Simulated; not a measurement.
# Li2CaGeO4: reading a single point

```yaml
crystal:
  lattice:
    - [-2.55575, 2.55575, 3.27858]
    - [2.55575, -2.55575, 3.27858]
    - [2.55575, 2.55575, -3.27858]
  atoms:
    - { symbol: O, position: [0.34800, 0.34800, 0.39800] }
    - { symbol: O, position: [0.65200, 0.05000, 0.00000] }
    - { symbol: O, position: [0.95000, 0.95000, 0.60200] }
    - { symbol: O, position: [0.05000, 0.65200, 0.00000] }
    - { symbol: Ca, position: [0.50000, 0.50000, 0.00000] }
    - { symbol: Ge, position: [0.00000, 0.00000, 0.00000] }
    - { symbol: Li, position: [0.75000, 0.25000, 0.50000] }
    - { symbol: Li, position: [0.25000, 0.75000, 0.50000] }
```

The numbers come from plane-wave PAW DFT: r2SCAN, no spin polarisation, 500 eV, 7×7×7 Γ-centred k points, fermi-dirac occupations (width 0.1 eV). Nothing was relaxed.

- Forces: The largest is on O1 (and as large on other atoms): 0.75 eV/Å, components (0.46, 0.46, 0.38). It makes 176° with the line to a nearest neighbour, Ge6 at 1.74 Å, pointing away from it.
- Band edges: Within 0.7 eV of the edges, the states project mainly on O p (97 %) below the gap and on Li s (30 %), O s (27 %) and Ca s (14 %) above it.
- Charges: Bader charges in e: Li +0.89, Ca +1.61, Ge +2.44, O -1.46. In the mean Ge gives up most and O takes most.
- Electronic structure: The gap is 5.28 eV, indirect (the least direct gap found is 5.40 eV). A semilocal functional usually gives too small a gap.
- Formation energy: -2.45 eV an atom against the elements' usual phases (free molecules for gases, crystals otherwise, with no correction for O₂ or N₂), so it is bound against them; other compounds may still compete. Relaxing would lower it.

Origin: a database entry at a rescaled volume.

Run time: the run behind this (8 atoms in its input) took 1.9 min of wall time on one thread (processor not recorded). The program was a development build.
